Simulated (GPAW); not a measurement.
Runs of GPAW 26.7.0 on SnTe. It takes space group Fm-3m (No. 225, cubic). The conventional cell has a = 6.302 Å, b = 6.302 Å, c = 6.302 Å, α = 90.00°, β = 90.00°, γ = 90.00°. Te (site symmetry m-3m) is surrounded by 6 Sn at 3.15 Å. Sn (site symmetry m-3m) is surrounded by 6 Te at 3.15 Å. 

```tsv
task	level	potentials or basis	cell	k mesh	cutoff (eV)	smearing	maxiter	optimizer	fmax	max steps	convergence	mesh quality	pressure (GPa)	relaxed volume (Å³/atom)
relaxation of cell and atoms	PBEsol+D3(BJ)+ATM	PAW data sets generated in the run's folder for this functional, pw	relaxed	7 × 7 × 7	600	fermi-dirac 0.05 eV	150	BFGS	0.02 eV/Å	60	density=1e-05 forces=0.0001	not flagged	0.0	(a)
relaxation of cell and atoms	PBEsol+D4	PAW data sets generated in the run's folder for this functional, pw	relaxed	7 × 7 × 7	600	fermi-dirac 0.05 eV	150	BFGS	0.02 eV/Å	60	density=1e-05 forces=0.0001	not flagged	0.1	(b)
relaxation of cell and atoms	PBEsol+D3(BJ)	PAW data sets generated in the run's folder for this functional, pw	relaxed	7 × 7 × 7	600	fermi-dirac 0.05 eV	150	BFGS	0.02 eV/Å	60	density=1e-05 forces=0.0001	not flagged	0.0	29.55
relaxation of cell and atoms	PBEsol	PAW data sets generated in the run's folder for this functional, pw	relaxed	7 × 7 × 7	600	fermi-dirac 0.05 eV	150	BFGS	0.02 eV/Å	60	density=1e-05 forces=0.0001	not flagged	0.0	30.83
relaxation of cell and atoms	PBEsol+D3	PAW data sets generated in the run's folder for this functional, pw	relaxed	7 × 7 × 7	600	fermi-dirac 0.05 eV	150	BFGS	0.02 eV/Å	60	density=1e-05 forces=0.0001	not flagged	0.1	30.24
single point	LDA	the program's PAW data sets (release 1.2.1) made for this functional, pw	as given	6 × 6 × 6	450	fermi-dirac 0.05 eV	120	-	-	-	default	not flagged	-2.6	-
```

Alike in all rows: no spin polarisation.

**Question.** Fill in the values left out.

**Answer.** (a) 29.66; (b) 29.98.

Caveats: the real-space grid changes only in steps as the cell moves (some runs); the cutoff is short for stress and forces, so pressures can be off by a GPa or more (some runs).

Runs at the PBE level aren't shown here.

Time and hardware: 6 timed runs behind this (inputs of 2 atoms) took 7.5 s to 2.2 min of wall time each (median 88 s), on one thread of Arm Neoverse V2 or Intel Xeon Platinum 8375C (Ice Lake). For example: LDA single point, 7.5 s; PBEsol+D3 cell relaxation, 73 s; PBEsol cell relaxation, 86 s; PBEsol+D3(BJ) cell relaxation, 89 s; PBEsol+D4 cell relaxation, 2.2 min. Each time covers all that its run computed. The hosts were shared with other jobs, which can slow a run.
